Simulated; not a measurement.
## YbP: projected DOS by orbital

```xyz
2
Lattice="0.0000 2.7757 2.7757 2.7757 0.0000 2.7757 2.7757 2.7757 0.0000" Properties=species:S:1:pos:R:3 pbc="T T T"
Yb    2.7757    2.7757    2.7757
P     0.0000    0.0000    0.0000
```

Atoms are numbered in the order listed.

The cell is COD entry 1539819, as deposited and not checked against the literature; nothing was relaxed.

Semilocal functionals without a Hubbard term describe localised f shells poorly; where the shell is localised, the real material differs.

Spin–orbit coupling is left out, though it moves levels of the heavy atoms by tenths of an eV or more.

The calculation used DFT, PBE, all-electron LAPW, scalar-relativistic.

Settings: a Γ-centred 13×13×13 k mesh, Fermi–Dirac smearing of 0.03 eV, basis error target 0.25 meV/atom, no spin polarisation.

States per eV for one atom of each kind, in 0.4 eV bins named by their centres, from the Fermi level, projected on a minimal set of Löwdin-orthogonalised atomic shells; orbitals are real harmonics on the Cartesian axes, equal curves share a column, and empty bins are left out, as is all above 3.5 eV, near the top of the computed bands.

Yb1 4f:

```
# E all fz3 fxz2=fyz2 fz(x2-y2) fxyz fx(x2-3y2)=fy(3x2-y2)
-8.7 0.01 0.00 0.00 0.00 0.00 0.00
-3.1 0.02 0.00 0.00 0.00 0.00 0.00
-2.7 0.03 0.01 0.00 0.00 0.00 0.01
-2.3 0.03 0.01 0.00 0.00 0.00 0.01
-1.9 0.05 0.01 0.01 0.00 0.00 0.01
-1.5 0.22 0.04 0.03 0.03 0.01 0.04
-1.1 1.53 0.34 0.23 0.17 0.01 0.28
-0.7 0.64 0.20 0.08 0.01 0.00 0.13
-0.3 30.55 3.97 4.35 4.58 4.90 4.20
0.1 1.48 0.30 0.22 0.17 0.06 0.25
0.5 0.24 0.07 0.03 0.01 0.00 0.05
0.9 0.04 0.01 0.01 0.00 0.00 0.01
1.3 0.01 0.00 0.00 0.00 0.00 0.00
1.7 0.01 0.00 0.00 0.00 0.00 0.00
2.1 0.01 0.00 0.00 0.00 0.00 0.00
2.5 0.01 0.00 0.00 0.00 0.00 0.00
2.9 0.01 0.00 0.00 0.00 0.00 0.00
3.3 0.01 0.00 0.00 0.00 0.00 0.00
```

Yb1 5d:

```
# E all dz2=dx2-y2 dxz=dyz=dxy
-9.9 0.02 0.01 0.00
-9.5 0.07 0.02 0.01
-9.1 0.30 0.13 0.01
-8.7 0.84 0.40 0.01
-8.3 0.01 0.01 0.00
-3.9 0.08 0.00 0.02
-3.5 0.20 0.00 0.06
-3.1 0.35 0.02 0.10
-2.7 0.31 0.03 0.08
-2.3 0.17 0.02 0.05
-1.9 0.22 0.02 0.06
-1.5 0.69 0.13 0.14
-1.1 1.19 0.43 0.11
-0.7 0.05 0.01 0.01
-0.3 0.46 0.09 0.09
0.1 0.33 0.07 0.06
0.5 0.11 0.02 0.03
0.9 0.07 0.01 0.02
1.3 0.11 0.00 0.04
1.7 0.18 0.00 0.06
2.1 0.27 0.00 0.09
2.5 0.38 0.00 0.13
2.9 0.54 0.01 0.18
3.3 0.64 0.01 0.20
```

P2 3p:

```
# E all pz=px=py
-9.5 0.01 0.00
-9.1 0.01 0.00
-8.7 0.01 0.00
-3.9 0.10 0.03
-3.5 0.31 0.10
-3.1 0.69 0.23
-2.7 0.90 0.30
-2.3 0.71 0.24
-1.9 0.62 0.21
-1.5 1.73 0.58
-1.1 3.00 1.00
-0.7 0.26 0.09
-0.3 0.47 0.16
0.1 0.70 0.23
0.5 0.32 0.11
0.9 0.11 0.04
1.3 0.05 0.02
1.7 0.05 0.02
2.1 0.07 0.02
2.5 0.09 0.03
2.9 0.10 0.03
3.3 0.12 0.04
```

Yb1 6s:

```
# E all
-10.3 0.02
-9.9 0.09
-9.5 0.11
-9.1 0.12
-8.7 0.07
-3.9 0.02
-3.5 0.06
-3.1 0.12
-2.7 0.14
-2.3 0.06
-1.9 0.02
-1.5 0.02
-1.1 0.02
-0.3 0.01
0.1 0.01
2.1 0.01
2.5 0.01
2.9 0.02
3.3 0.05
```

P2 3s:

```
# E all
-10.3 0.02
-9.9 0.12
-9.5 0.25
-9.1 0.69
-8.7 1.97
-8.3 0.10
-3.5 0.01
-3.1 0.03
-2.7 0.04
-2.3 0.02
-1.9 0.01
-1.5 0.02
-1.1 0.01
-0.3 0.02
0.1 0.01
2.5 0.01
2.9 0.01
3.3 0.02
```

Time and hardware: the run behind this (2 atoms in its input) took 60 s of wall time on one thread (processor not recorded). The command was `dft run input.yaml --threads 1 --pin off --max-ram 3072MiB --backend cpu --events-out ev --progress --plain --runs-dir out`. The program was a development build.
